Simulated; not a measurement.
The cell is the one relaxed in the Materials Project (mp-371), not relaxed further here; entries there can be hypothetical.

Input and log of a run on La$_{3}$Tl: DFT, PBE, all-electron LAPW, scalar-relativistic.

```yaml
crystal:
  lattice:
    - [5.0904308133, 0.0, 0.0]
    - [0.0, 5.0904308133, 0.0]
    - [0.0, 0.0, 5.0904308133]
  atoms:
    - { symbol: La, position: [0.0, 0.5, 0.5] }
    - { symbol: La, position: [0.5, 0.5, 0.0] }
    - { symbol: La, position: [0.5, 0.0, 0.5] }
    - { symbol: Tl, position: [0.0, 0.0, 0.0] }
kpoints:
  mp_grid: { grid: [7, 7, 7] }
  band_path:
    path:
      - [0.0, 0.0, 0.0]
      - [0.0, 0.5, 0.0]
      - [0.5, 0.5, 0.0]
      - [0.0, 0.0, 0.0]
      - [0.5, 0.5, 0.5]
      - [0.0, 0.5, 0.0]
      - [0.5, 0.5, 0.5]
      - [0.5, 0.5, 0.0]
    npoints: 8
scf:
  occupations: { method: fermi_dirac, width: 0.08 }
hamiltonian:
  xc: pbe
  pseudopotentials: { kind: all_electron, lapw: { basis_error: 0.001 } }
output:
  forces: true
  stress: true
  eigenvalues: true
  fatbands: true
  populations: true
  dos: { projected: true, de: 0.2, e_range: [-14, 8] }
```

Output:

```
La: projections on atomic orbitals take those of the free atom 1s2 2s2 2p6 3s2 3p6 3d10 4s2 4p6 4d10 4f0 5s2 5p6 5d1 6s2, of charge +0.00 (hamiltonian.pseudopotentials.projection_atoms)
Tl: projections on atomic orbitals take those of the free atom 1s2 2s2 2p6 3s2 3p6 3d10 4s2 4p6 4d10 4f14 5s2 5p6 5d10 6s2 6p1, of charge +0.00 (hamiltonian.pseudopotentials.projection_atoms)
LAPW: plane waves up to 5.984 Å⁻¹, error target 1.0e-3 eV per atom; small_component_spin mean_spin; La in spheres of 1.753 Å, 27 of its electrons in bands, Dirac shells []; Tl in spheres of 1.847 Å, 35 of its electrons in bands, Dirac shells []
Engine: dft
Pseudopotentials: kind: all_electron
Pseudopotential: La, LAPW, valence charge 27, Koelling and Harmon's equation, gaussian nucleus
Pseudopotential: Tl, LAPW, valence charge 35, Koelling and Harmon's equation, gaussian nucleus
Functional definition: PBE
  parameter kappa = 0.804
  parameter beta = 0.06672455060314922
  exchange = pbe_x(kappa = kappa, mu = beta*pi^2/3)
  correlation = pbe_c(beta = beta)
Crystal: 4 atoms, lattice volume = 131.906 Å³
Basis set: ecut = 136.4084876022685 eV, 461 PW (Γ), exchange–correlation at level 2
Bands: 70, of which v1, the nominal top of the filled ones, is band 58 counted from 1 (57 counted from 0)
Symmetry: 48 space group operations
Space group: Pm-3m (ITA 221), of the structure as read, at distance tolerance 5.1e-5 Å
k-points: 20 of 343
Non-local potential: La, projectors of the file, none
Non-local potential: Tl, projectors of the file, none
Initial density: superposition of atomic densities (chi_scale 0.1, normalization cell, long waves kept (reshape's long-wave potential 0.00 eV rms))
Initial wavefunctions: plane waves of lowest kinetic energy (no species holds an atomic orbital)
Functional: x = pbe(κ = 0.804, μ = 0.2195149727645171), c = pbe(β = 0.06672455060314922)
iter 1 solved again at ethr=5.53e-4 eV; its pass at ethr=1.00e-1 eV (dr2=6.41e-1 eV) is discarded
SCF iter   1: F=—  HF=-1244102.207712 eV  |F-HF|=—  |Δ(HF+E_count)|=         —  Δρ=1.01e-2  dr2=6.42e-1  ethr=5.53e-4  ⟨swp⟩=2.8  Hψ=8892  notcnv=0
preconditioner: auto → Kerker (q_TF=auto, 2.670 Å⁻¹)  [metal: Δε(μ)=0.025 eV  Ē_g=11.670 eV  σ=0.080 eV  W_gap=0.08  n_scr=32 (ndim 8)  ℏωp=20.4 eV  f_vac=0.000  D(μ)=5.81/eV (n_scr^D=56)]
SCF iter   2: F=—  HF=-1244101.906262 eV  |F-HF|=—  |Δ(HF+E_count)|=   3.01e-1  Δρ=5.57e-3  dr2=1.14e-1  ethr=5.53e-4  ⟨swp⟩=3.0  Hψ=4690  notcnv=0
SCF iter   3: F=—  HF=-1244101.878916 eV  |F-HF|=—  |Δ(HF+E_count)|=   2.73e-2  Δρ=4.28e-3  dr2=7.32e-2  ethr=9.85e-5  ⟨swp⟩=2.0  Hψ=4468  notcnv=0
SCF iter   4: F=—  HF=-1244101.871763 eV  |F-HF|=—  |Δ(HF+E_count)|=         —  Δρ=2.36e-3  dr2=2.05e-2  ethr=6.31e-5  ⟨swp⟩=2.9  Hψ=4318  notcnv=0
the basis was enlarged: its passes take 265.4 KiB over the memory plan, 1 of 1 planned eigensolver slots
SCF iter   5: F=—  HF=-1244101.865294 eV  |F-HF|=—  |Δ(HF+E_count)|=   6.47e-3  Δρ=8.28e-4  dr2=2.68e-3  ethr=1.77e-5  ⟨swp⟩=3.0  Hψ=4601  notcnv=0
iter 6 solved again at ethr=1.41e-7 eV; its pass at ethr=2.31e-6 eV (dr2=1.64e-4 eV) is discarded
SCF iter   6: F=—  HF=-1244101.864968 eV  |F-HF|=—  |Δ(HF+E_count)|=   3.26e-4  Δρ=2.31e-4  dr2=1.64e-4  ethr=1.41e-7  ⟨swp⟩=2.1  Hψ=7495  notcnv=0
SCF iter   7: F=—  HF=-1244101.864895 eV  |F-HF|=—  |Δ(HF+E_count)|=   7.33e-5  Δρ=1.34e-4  dr2=7.69e-5  ethr=1.41e-7  ⟨swp⟩=3.0  Hψ=4639  notcnv=0
SCF iter   8: F=—  HF=-1244101.864897 eV  |F-HF|=—  |Δ(HF+E_count)|=   2.59e-6  Δρ=9.96e-5  dr2=6.16e-5  ethr=6.63e-8  ⟨swp⟩=2.2  Hψ=4567  notcnv=0
SCF iter   9: F=—  HF=-1244101.864878 eV  |F-HF|=—  |Δ(HF+E_count)|=   1.87e-5  Δρ=3.03e-5  dr2=3.68e-6  ethr=5.31e-8  ⟨swp⟩=2.2  Hψ=4568  notcnv=0
SCF iter  10: F=—  HF=-1244101.864878 eV  |F-HF|=—  |Δ(HF+E_count)|=   2.43e-7  Δρ=1.71e-5  dr2=7.47e-7  ethr=3.18e-9  ⟨swp⟩=3.0  Hψ=4605  notcnv=0
SCF iter  11: F=-1244101.864878 eV  HF=-1244101.864878 eV  |F-HF|=1.16e-9  |Δ(HF+E_count)|=   5.59e-8  Δρ=1.98e-6  dr2=6.21e-9  ethr=6.44e-10  ⟨swp⟩=3.0  Hψ=4704  notcnv=0
SCF 1 converged in 11 iterations: F = -1244101.864878 eV  dr2 = 6.21e-9
NSCF: frozen V_eff on 57 k-points
SCF converged after 11 iterations
Free energy (F): -1244101.864878 eV
Harris-Foulkes:  -1244101.864878 eV  (|F-HF|=1.16e-9)
Internal energy: -1244101.748238 eV  (E = F + TS)
E sigma→0 (E₀):  -1244101.806558 eV
Entropy (-TS):   -0.116640 eV (-29.160 meV/atom)
Fermi energy:    15.288526 eV
--- Per-component energies (eV) ---
  E_band       = -7454.867634
  E_kinetic    = 1373027.340687
  E_xc         = -27009.923531
  E_electrostatic = -2590119.165395  (all electrons and nuclei)
  E_smearing   = -0.116640  (= −TS)
  E_closure    = 0.000000  (closes the sum)
  E_atoms      = -1244084.071120  (free atoms, spherical and without spin; not in F)
  Σ components = -1244101.864878   (vs F -1244101.864878, Δ=0.00e0)
  Basis errors (estimates in eV, not in F): energy 2.1e-4 per atom: plane waves 1.8e-4 (9.2e-5 summed), levels above the bands 3.6e-12, relativity 1.9e-8, radial functions 3.4e-5, core shells 7.5e-7; eigenvalues (radial functions only) 9.1e-7; not estimated: angular momenta, meshes, grids; target (lapw.basis_error) 1.0e-3; muffin-tin radii La 1.753 Å, Tl 1.847 Å
--- Forces (eV/Å), atoms counted from 1 ---
  atom   1  La    -0.00000000     0.00000000    -0.00000000
  atom   2  La    -0.00000000     0.00000000     0.00000000
  atom   3  La    -0.00000000    -0.00000000     0.00000000
  atom   4  Tl    -0.00000000    -0.00000000    -0.00000000
  max |Σ_I F_I| component: 2.20e-30 eV/Å
--- Stress (GPa, compression-positive) ---
       -0.066335       0.000000       0.000000
        0.000000      -0.066335       0.000000
        0.000000       0.000000      -0.066335
  P = ⅓ Tr σ = -0.0663 GPa (-0.663 kbar)
--- Band table (eV; the first three rows and the last of 20) ---
  k-point 0: bands = ["-177.8818", "-177.8818", "-177.8818", "-177.8753", "-177.8753", "-177.8753", "-177.8753", "-177.8753", "-177.8753", "-110.8961", "-94.2209", "-94.2197", "-94.2197", "-94.2197", "-94.2188", "-94.2188", "-94.2188", "-81.8654", "-81.8653", "-81.8653", "-81.8626", "-81.8626", "-81.8625", "-81.8600", "-81.8600", "-81.8600", "-81.8598", "-81.8598", "-81.8598", "-81.8538", "-81.8538", "-81.8538", "-56.1079", "-56.1079", "-56.1079", "-17.5992", "-17.2941", "-17.2941", "-1.8300", "-1.8300", "-1.8300", "-1.0090", "-1.0090", "-1.0090", "-0.5749", "-0.5749", "-0.5749", "4.3583", "4.3583", "4.3583", "4.3680", "4.3680", "8.5194", "12.6685", "14.5047", "14.5047", "14.5047", "14.5434", "14.5434", "16.1167", "16.1167", "16.1167", "16.6772", "17.0467", "17.0467", "17.0467", "17.0996", "17.0996", "17.0996", "17.2834"]
  k-point 1: bands = ["-177.8818", "-177.8818", "-177.8818", "-177.8753", "-177.8753", "-177.8753", "-177.8753", "-177.8753", "-177.8753", "-110.8961", "-94.2209", "-94.2197", "-94.2197", "-94.2197", "-94.2188", "-94.2188", "-94.2188", "-81.8654", "-81.8653", "-81.8653", "-81.8626", "-81.8626", "-81.8625", "-81.8600", "-81.8600", "-81.8600", "-81.8598", "-81.8598", "-81.8598", "-81.8538", "-81.8538", "-81.8538", "-56.1079", "-56.1079", "-56.1079", "-17.5861", "-17.3077", "-17.2938", "-1.7980", "-1.7980", "-1.7822", "-1.0253", "-1.0253", "-1.0195", "-0.6547", "-0.6021", "-0.6021", "4.3588", "4.3683", "4.3683", "4.3741", "4.3760", "8.6511", "12.8566", "14.2961", "14.5404", "14.5601", "14.5601", "14.7285", "15.9155", "16.0524", "16.0524", "16.6349", "16.9844", "17.0513", "17.0513", "17.0936", "17.0955", "17.0955", "17.2574"]
  k-point 2: bands = ["-177.8818", "-177.8818", "-177.8818", "-177.8753", "-177.8753", "-177.8753", "-177.8753", "-177.8753", "-177.8753", "-110.8961", "-94.2209", "-94.2197", "-94.2197", "-94.2197", "-94.2188", "-94.2188", "-94.2188", "-81.8653", "-81.8653", "-81.8653", "-81.8626", "-81.8625", "-81.8625", "-81.8600", "-81.8600", "-81.8600", "-81.8599", "-81.8599", "-81.8598", "-81.8538", "-81.8538", "-81.8538", "-56.1079", "-56.1079", "-56.1079", "-17.5505", "-17.3444", "-17.2933", "-1.7140", "-1.7140", "-1.6424", "-1.0766", "-1.0766", "-1.0431", "-0.8648", "-0.6603", "-0.6603", "4.3598", "4.3879", "4.3906", "4.3906", "4.3936", "8.9844", "13.2945", "13.6337", "14.6180", "14.6180", "14.6285", "15.2367", "16.0164", "16.0837", "16.0837", "16.5244", "16.7761", "17.0120", "17.0120", "17.0505", "17.1144", "17.1144", "17.1794"]
  k-point 19: bands = ["-177.8818", "-177.8818", "-177.8818", "-177.8753", "-177.8753", "-177.8753", "-177.8753", "-177.8753", "-177.8753", "-110.8961", "-94.2209", "-94.2197", "-94.2197", "-94.2197", "-94.2188", "-94.2188", "-94.2188", "-81.8653", "-81.8653", "-81.8653", "-81.8625", "-81.8625", "-81.8625", "-81.8599", "-81.8599", "-81.8599", "-81.8599", "-81.8599", "-81.8599", "-81.8538", "-81.8538", "-81.8538", "-56.1079", "-56.1079", "-56.1079", "-17.4042", "-17.3889", "-17.3889", "-2.2316", "-1.7101", "-1.7000", "-1.7000", "-0.6654", "-0.6654", "-0.6030", "-0.5966", "-0.5966", "4.3654", "4.3658", "4.3658", "4.4119", "4.4119", "8.9836", "14.0762", "14.3645", "14.3645", "15.2480", "15.4788", "15.4788", "16.4428", "16.4428", "16.4580", "16.7145", "16.7488", "16.9193", "16.9193", "17.0069", "17.0069", "17.1238", "17.1407"]
--- Löwdin populations: 4 sites ---
  site symbol       q [e]
     0     La     56.8084
     1     La     56.8084
     2     La     56.8084
     3     Tl     81.5382
  spilling = 0.000146 (of n_electrons = 252.000000)
```

Timing: the run behind this (4 atoms in its input) took 45 s (wall time) on one thread (processor not recorded). The program was a development build.
